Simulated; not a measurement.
# Hf$_{2}$Ni: strain energy, fitted

Hf$_{2}$Ni, I4/mcm, a = 6.348 Å, c = 5.142 Å. The structure is a COD entry; whether it is the stable form wasn't checked. The program: PBEsol, PAW, 420 eV, Γ-centred 6×6×8 mesh on 12 atoms, Gaussian smearing 0.10 eV; no spin polarisation. Series: strain along c alone, the other axes held, atoms relaxed; x is the strain in per cent. y is the free energy over the unstrained cell, V0 = 17.267 Å³/atom.

| x (%) | y (meV/atom) |
| --- | --- |
| -6.0 | ? |
| -4.0 | 17.16 |
| -2.0 | 4.01 |
| 0.0 | 0.00 |
| 2.0 | 3.85 |
| 4.0 | 14.44 |
| 6.0 | 30.67 |

Task: Fit y = c2 x² + c3 x³ to the other rows, turn c2 into a modulus, and predict the missing energy.

Result: Least squares on the rows shown. y = 0.98487 x² − 0.021992 x³. In eV per unit strain² c2 is 9.849; this is C33 with relaxed ions (E = ½ C33 V0 ε²): 2 × 9.849 × 160.2 / (17.267) = 183 GPa. The unstrained cell keeps some stress along the strain, worth a slope of 0.07 meV/atom per %, which the form leaves out. At x = -6.0 the fit asked for gives 40.21 meV/atom. The run gave 40.93 meV/atom, so the fit is 0.72 meV/atom too low, 1.8 % of the span of the series, against an rms of 0.07 meV/atom on the fitted rows. The row lies outside the fitted range. With a term in x⁴ added, a fit to the same known rows predicts 39.83 meV/atom, further off still.

Spin–orbit coupling is left out, which can shift energies with elements as heavy as these.

Wall-clock times with 12 atoms in the input, where recorded: PBEsol single point, 1.8 min on one thread of Arm Neoverse V2; PBEsol relaxation (6 runs), 2.6 to 3.5 min each on one thread of Intel Xeon 6975P-C (Granite Rapids). Each time covers all that its run computed. The hosts were shared with other jobs. The program was a development build.
